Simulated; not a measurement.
All numbers below come from an electronic-structure code, DFT PBE, scalar-relativistic, plane waves, PAW. All cells share a 420 eV cutoff and Γ-centred k meshes spaced at most about 0.3 Å⁻¹ (2π included). No spin polarisation.

Each guess is relaxed in cell and atoms at zero pressure, on a coarse mesh first where it starts far from rest and then on a converged one. The steps can't lower the symmetry of the start, but it can rise. Energies are static (0 K, no zero-point motion).

This guess for KI isn't its lowest structure:

```
K I
1.0
     6.07963    0.00000    0.00000
     0.00000    6.07963    0.00000
     0.00000    0.00000    8.59790
K I
2 2
Direct
  0.00000 0.00000 0.00000
  0.50000 0.50000 0.00000
  0.50000 0.00000 0.75000
  0.00000 0.50000 0.25000
```

Task: Where does the relaxation end?

Result: P4/nmm at 79.4 Å³/atom → Pm-3m (caesium chloride type) at 40.9 Å³/atom. Conventional cell: a = 4.340 Å. K has 8 I at 3.76 Å and 6 K at 4.34 Å; I is surrounded by 8 K at 3.76 Å and 6 I at 4.34 Å.

Space group Pm-3m (No. 221). a = 4.340 Å, b = 4.340 Å, c = 4.340 Å, α = 90.00°, β = 90.00°, γ = 90.00°
```tsv
atom	site	symmetry	x	y	z
K	1a	m-3m	0.0000	0.0000	0.0000
I	1b	m-3m	0.5000	0.5000	0.5000
```

Task: How far does this end lie above the lowest form of KI relaxed in the same way, and what is that form?

Result: It lies 70 meV/atom above the lowest of the 7 forms computed, a structure that the Crystallography Open Database (COD) lists, of the rock salt type. Space group Fm-3m (No. 225), cubic, a = 7.178 Å. K has 6 I at 3.59 Å; I has 6 K at 3.59 Å. That form has 46.2 Å³/atom and a gap of 3.86 eV on its mesh; the guess's end has 3.25 eV. Counting I atoms around K (those within 1.25 times the shortest such distance or 1.15 times the sum of covalent radii), the guess's end has K 8 and the lowest form has K 6.

These runs have no spin–orbit coupling, which can matter for I. Kohn–Sham gaps at this level usually fall short of measured ones. The missing spin–orbit coupling can work the other way here. Some types were kept out of the candidates beforehand, so the set may lack a known form.
